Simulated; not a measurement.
# In2Se3 (P-1): relaxation of cell and atoms with LDA

Aim: the relaxation of cell and atoms of In2Se3 with LDA.

Everything below comes from runs of the program. Logs are shortened: lines on timing, memory, paths and dates and some standing lists are left out, and cuts for length are marked.

## (1) The crystal as given

The typed cell holds 5 atoms: a = 3.975 Å, b = 3.976 Å, c = 9.864 Å, α = 89.81°, β = 89.90°, γ = 60.03°.

The cell comes from a database or a generator and needn't be the stable form of this composition.

## (2) Relaxation of cell and atoms, LDA

Input file input.yaml:

```yaml
crystal:
  lattice:
    - [3.9754087609, 0.0, 0.0]
    - [1.986098734, 3.4440312671, 0.0]
    - [0.0164400351, 0.028333768, 9.864078364]
  atoms:
    - { symbol: In, position: [0.66684806, 0.66583123, 0.1896293] }
    - { symbol: In, position: [0.33315194, 0.33416877, 0.8103707] }
    - { symbol: Se, position: [0.6665612, 0.66881569, 0.67634528] }
    - { symbol: Se, position: [0.3334388, 0.33118431, 0.32365472] }
    - { symbol: Se, position: [0.0, 0.0, 0.0] }
hamiltonian:
  xc: lda
  pseudopotentials: { kind: paw }
kpoints:
  mp_grid: { grid: [8, 8, 3] }
scf:
  occupations: { method: fermi_dirac, width: 0.05 }
output:
  forces: true
  stress: true
  eigenvalues: true
relax:
  f_tol: 0.01
  max_steps: 40
  cell: { stress_tol: 0.05 }
```

Potentials or basis: built-in PAW.

Started as:

```
$ dft run input.yaml --threads 2 --pin off --max-ram 5632MiB --backend cpu --events-out ev --progress --plain --runs-dir out
```

Output:

```text
Warning: RAYON_NUM_THREADS=2 ignored (pool sized by the plan → 2); use --threads N
Engine: dft, x86_64-unknown-linux-gnu
Pseudopotentials: kind: paw
Pseudopotential: In, paw, valence charge 13, recommended cutoff 420 eV (normal), In.paw
Pseudopotential: Se, paw, valence charge 16, recommended cutoff 420 eV (normal), Se.paw
Functional definition: SPW92
  exchange = slater_x
  correlation = pw_c
Crystal: 5 atoms, lattice volume = 135.053 Å³
Basis set: ecut = 420 eV, 2667 PW (Γ)
Bands: 45, of which v1, the nominal top of the filled ones, is band 37 counted from 1 (36 counted from 0)
Symmetry: 2 space group operations
Space group: P-1 (ITA 2), of the structure as read, at distance tolerance 5.1e-5 Å
k-points: 98 of 192
Non-local potential: In, projectors of the file, l = 0: 2, l = 1: 2, l = 2: 2, l = 3: 2
Non-local potential: Se, projectors of the file, l = 0: 2, l = 1: 2, l = 2: 3, l = 3: 1
PAW form: soft (Blöchl's): semilocal exchange-correlation on the pseudo side does not see the compensation charge
PAW frozen core: In, regenerated for the run's functional, and the local potential with it (the file was generated under x = pbe(κ = 0.804, μ = 0.2195149727645171), c = pbe(β = 0.06672455060314922))
PAW frozen core: Se, regenerated for the run's functional, and the local potential with it (the file was generated under x = pbe(κ = 0.804, μ = 0.2195149727645171), c = pbe(β = 0.06672455060314922))
PAW one-centre angular grid: In, 590 points (default); XC on 64 Gauss nodes
PAW one-centre angular grid: Se, 590 points (default); XC on 64 Gauss nodes
Initial density: superposition of atomic densities (neutral atoms: chi_scale 0, normalization atom), corrected by the library's trained network
Initial wavefunctions: pseudopotential atomic-orbital guess
Functional: x = slater, c = lda
SCF iter   1: F=—  HF=-27066.360681 eV  |F-HF|=—  |Δ(HF+E_count)|=         —  Δρ=6.91e-3  dr2=4.35e-2  ethr=1.77e-3  ⟨swp⟩=6.2  Hψ=17639  notcnv=0  defer=28
preconditioner: auto → LDOS  [insulator: Δε(μ)=0.303 eV  Ē_g=13.766 eV  σ=0.050 eV  W_gap=0.67  n_scr=36 (ndim 8)  ℏωp=21.2 eV  f_vac=0.115  D(μ)=0.55/eV (n_scr^D=2)  ε∞_Penn≈3.4  β→1.0]
SCF iter   2: F=—  HF=-27066.355590 eV  |F-HF|=—  |Δ(HF+E_count)|=   5.09e-3  Δρ=3.93e-3  dr2=2.86e-2  ethr=5.87e-5  ⟨swp⟩=2.0  Hψ=7898  notcnv=0  defer=236
SCF iter   3: F=—  HF=-27066.346317 eV  |F-HF|=—  |Δ(HF+E_count)|=   9.27e-3  Δρ=7.25e-4  dr2=3.76e-3  ethr=3.87e-5  ⟨swp⟩=2.0  Hψ=6878  notcnv=0  defer=236
SCF iter   4: F=—  HF=-27066.345541 eV  |F-HF|=—  |Δ(HF+E_count)|=   7.76e-4  Δρ=2.48e-4  dr2=7.90e-5  ethr=5.09e-6  ⟨swp⟩=2.8  Hψ=7241  notcnv=0  defer=236
SCF iter   5: F=—  HF=-27066.345512 eV  |F-HF|=—  |Δ(HF+E_count)|=   2.96e-5  Δρ=3.55e-5  dr2=1.67e-6  ethr=1.07e-7  ⟨swp⟩=2.0  Hψ=6493  notcnv=0  defer=236
SCF iter   6: F=-27066.345512 eV  HF=-27066.345512 eV  |F-HF|=1.64e-8  |Δ(HF+E_count)|=   1.78e-7  Δρ=8.81e-6  dr2=7.52e-8  ethr=1.35e-10  ⟨swp⟩=8.2  Hψ=22591  notcnv=0
[... 98 lines left out ...]
  E_local      = -9640.770831  (includes V_loc(G=0)·N_el)
  E_nonlocal   = -1025.202378
  E_hartree    = 4547.076067
  E_xc         = -737.941454
  E_vxc        = -498.059544  (∫ρ·V_xc dr)
  E_paw        = -13514.987588  (= ΣΔE_a)
  E_vpaw       = 28.945051  (= ΣTr[D̂ρ^β])
  E_aug_tail   = -0.001773  (compensation charges beyond the density's cutoff)
  E_ewald      = -7549.939689
  E_core_change = 7.221160  (= ΣΔE_core)
  E_smearing   = -0.005918  (= −TS)
  E_closure    = -0.000000  (closes the sum)
  Σ components = -27066.440493   (vs F -27066.440493, Δ=0.00e0)
--- Forces (eV/Å), atoms counted from 1 ---
  atom   1  In    -0.00009239    -0.00011214    -0.00010453
  atom   2  In     0.00009239     0.00011214     0.00010453
  atom   3  Se    -0.00017015    -0.00025001    -0.00049872
  atom   4  Se     0.00017015     0.00025001     0.00049872
  atom   5  Se     0.00000000     0.00000000     0.00000000
  max |Σ_I F_I| component: 0.00e0 eV/Å
--- Stress (GPa, compression-positive) ---
       -0.001405       0.000245      -0.000593
        0.000245      -0.002170      -0.000925
       -0.000593      -0.000925      -0.010924
  P = ⅓ Tr σ = -0.0048 GPa (-0.048 kbar)
--- Band table (eV; the first three rows and the last of 98) ---
  k-point 0: bands = ["-38.8134", "-38.8134", "-38.8034", "-38.8034", "-38.7981", "-38.5600", "-38.5600", "-38.5599", "-38.5599", "-38.5408", "-38.5408", "-38.5404", "-38.5403", "-38.5328", "-38.5328", "-5.7359", "-5.7359", "-5.7198", "-5.7198", "-5.7100", "-5.7088", "-5.6130", "-5.6130", "-5.5990", "-5.5990", "-5.2387", "-4.3236", "-4.1129", "2.8960", "4.3395", "7.5946", "7.5949", "7.7962", "7.7981", "8.1630", "8.1638", "8.2581", "9.0719", "11.3581", "11.4006", "13.2820", "13.2828", "13.8633", "14.4007", "14.4008"]
  k-point 1: bands = ["-38.8134", "-38.8134", "-38.8034", "-38.8034", "-38.7981", "-38.5600", "-38.5600", "-38.5599", "-38.5599", "-38.5408", "-38.5408", "-38.5404", "-38.5404", "-38.5328", "-38.5328", "-5.7362", "-5.7362", "-5.7195", "-5.7195", "-5.7114", "-5.7075", "-5.6130", "-5.6130", "-5.5990", "-5.5990", "-5.1600", "-4.6279", "-3.8636", "2.5673", "5.0595", "7.1294", "7.5513", "7.5519", "7.8982", "7.8996", "8.1032", "8.1038", "10.1563", "11.1278", "11.2994", "13.1744", "13.1745", "14.0676", "14.6287", "14.6293"]
  k-point 2: bands = ["-38.8134", "-38.8134", "-38.8034", "-38.8034", "-38.7981", "-38.5600", "-38.5599", "-38.5599", "-38.5599", "-38.5408", "-38.5408", "-38.5404", "-38.5403", "-38.5328", "-38.5328", "-5.8420", "-5.8061", "-5.7272", "-5.7119", "-5.6741", "-5.6715", "-5.6194", "-5.6099", "-5.6089", "-5.5948", "-5.1111", "-4.1628", "-3.9258", "2.9624", "4.2692", "6.5951", "6.8190", "7.1548", "7.3530", "7.8052", "8.0800", "8.3877", "10.1738", "11.2734", "12.1991", "12.8821", "13.5745", "13.7149", "14.7700", "14.9728"]
  k-point 97: bands = ["-38.8134", "-38.8130", "-38.8035", "-38.8034", "-38.7979", "-38.5600", "-38.5599", "-38.5596", "-38.5595", "-38.5409", "-38.5408", "-38.5406", "-38.5403", "-38.5326", "-38.5326", "-6.2122", "-6.0704", "-5.7134", "-5.6858", "-5.6786", "-5.6519", "-5.5964", "-5.5727", "-5.5498", "-5.5445", "-3.9880", "-3.2342", "-2.9540", "2.0473", "3.0973", "3.8820", "5.7548", "5.8845", "5.9835", "6.7122", "7.9678", "8.0334", "8.6628", "10.6982", "11.8437", "13.5544", "13.8407", "14.1260", "14.5589", "16.3896"]
--- Relaxed structure (7 steps of the walk, 6 accepted, 1 SCFs on fresh bases) ---
  F+E_penalty+E_count = -27066.44049348 eV   max|allowed force component| = 4.987e-4 eV/Å   (the final SCF, on the basis selected at the relaxed cell)
  cell:  # Å, volume = 122.0574 Å³
    - [3.916283678707579, 0.0008466210342937755, -0.0029856124210425835]
    - [1.9572935296892373, 3.3921895543673304, -0.006003655942627953]
    - [0.008793438944343784, 0.014984276137124553, 9.188881386340467]
  atoms:
    - { symbol: In, position: [0.6666591632635777, 0.6665068342608856, 0.19845717278158348] }
    - { symbol: In, position: [0.33334083673642234, 0.33349316573911425, 0.8015428272184167] }
    - { symbol: Se, position: [0.6666836201319992, 0.6669656653508478, 0.6564176846519999] }
    - { symbol: Se, position: [0.33331637986800117, 0.33303433464915216, 0.3435823153480004] }
    - { symbol: Se, position: [0.0, 0.0, 0.0] }
```

Run time: 4.4 min. Hardware: 2 threads of Intel Xeon at 2.50GHz (Skylake/Cascade Lake), shared host; peak memory 0.74 GiB.

What came out:

```yaml
Free_energy: -27066.4405 eV
Relaxed_volume: 24.41 Å³/atom
Relaxed_cell: a = 3.916 Å, b = 3.916 Å, c = 9.189 Å, α = 89.98°, β = 89.99°, γ = 60.00°
Space_group_after_relaxing_to_0.05_Å: P-3m1 (No. 164)
Energy_gained_by_relaxing: 19.0 meV/atom
Ionic_steps: 7
Pressure_after_relaxing: 0.0 GPa
Band_gap_on_the_k_mesh: none (metal or under the smearing width)
```

The path:
```csv
step,energy change (eV),largest force (eV/Å),volume (Å³)
1,0.0000,0.1362,135.05
2,-0.0490,0.1691,121.75
3,-0.0887,0.0160,123.88
4,-0.0969,0.0239,122.34
5,-0.0972,0.0148,122.08
6,-0.0972,0.0004,122.06
7,-0.0950,0.0006,122.06
```

Final structure:
```xyz
5
Lattice="3.9163 0.0008 -0.0030 1.9573 3.3922 -0.0060 0.0088 0.0150 9.1889" Properties=species:S:1:pos:R:3 pbc="T T T"
In    3.9171    2.2645    1.8176
In    1.9652    1.1436    7.3623
Se    3.9221    2.2729    6.0257
Se    1.9602    1.1351    3.1541
Se    0.0000    0.0000    0.0000
```

Levels at points of the mesh, in eV from the Fermi level:
| k point | band 33 | band 34 | band 35 | band 36 | band 37 | band 38 | band 39 | band 40 | band 41 | band 42 |
| --- | --- | --- | --- | --- | --- | --- | --- | --- | --- | --- |
| (0.00, 0.00, 0.00) | -0.69 | -0.69 | -0.32 | -0.32 | -0.23 | 0.59 | 2.87 | 2.92 | 4.80 | 4.80 |
| (0.00, -0.50, 0.00) | -2.28 | -1.90 | -1.47 | -1.18 | -0.77 | -0.43 | 2.81 | 3.73 | 4.81 | 5.47 |
| (-0.50, 0.00, 0.00) | -2.28 | -1.90 | -1.47 | -1.18 | -0.77 | -0.43 | 2.81 | 3.73 | 4.81 | 5.47 |
| (-0.50, -0.50, 0.00) | -2.29 | -1.90 | -1.47 | -1.18 | -0.77 | -0.43 | 2.81 | 3.73 | 4.81 | 5.47 |

Caveat: the plane-wave basis is chosen anew once the cell has moved, so the energies of steps on either side of that aren't comparable; the PAW data sets come from PBE, with cores solved anew for the run's functional, which leaves a small shift of forces and pressure.
